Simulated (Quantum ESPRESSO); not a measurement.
**CuO (Tenorite): equation of state with PBEsol**

The system is CuO (Tenorite).

```
Cu O
1.0
     2.34185   -1.71130    0.00000
     2.34185    1.71130    0.00000
    -0.85003    0.00000    5.05787
Cu O
2 2
Direct
  0.50000 0.00000 0.50000
  0.00000 0.50000 0.00000
  0.41840 0.58160 0.75000
  0.58160 0.41840 0.25000
```

| Quantity | Value |
| --- | --- |
| Program | Quantum ESPRESSO 7.5 |
| Task | equation of state |
| Functional | PBEsol |
| Potentials or basis | GBRV 1.5 PBEsol |
| Cutoff | 762 eV |
| Density cutoff | 6095 eV |
| k mesh | 7 × 7 × 4 |
| Occupations | fermi-dirac, width 0.05 eV |
| Spin | no spin polarisation |
| Mixing beta | 0.5 |
| Most SCF iterations | 120 |
| SCF threshold | 8e-10 Ry |

```json
{
  "Equilibrium volume": "10.04 Å³/atom",
  "Bulk modulus at fixed shape and positions": "186 GPa",
  "Pressure derivative of the bulk modulus": "4.7"
}
```

Energy against volume, from the lowest point:
| volume (Å³/atom) | energy (meV/atom) |
| --- | --- |
| 9.527 | 16.50 |
| 9.730 | 5.54 |
| 9.932 | 0.23 |
| 10.135 | 0.00 |
| 10.338 | 4.28 |
| 10.540 | 12.58 |
| 10.743 | 24.48 |

All runs of the series together: 9.7 min on 1 thread of Arm Neoverse V1 (shared host).

Caveat: the cell was scaled at fixed shape and fractional positions, which overstates the stiffness of a crystal with free parameters, most of all of layers and chains; the run has no spin polarisation.
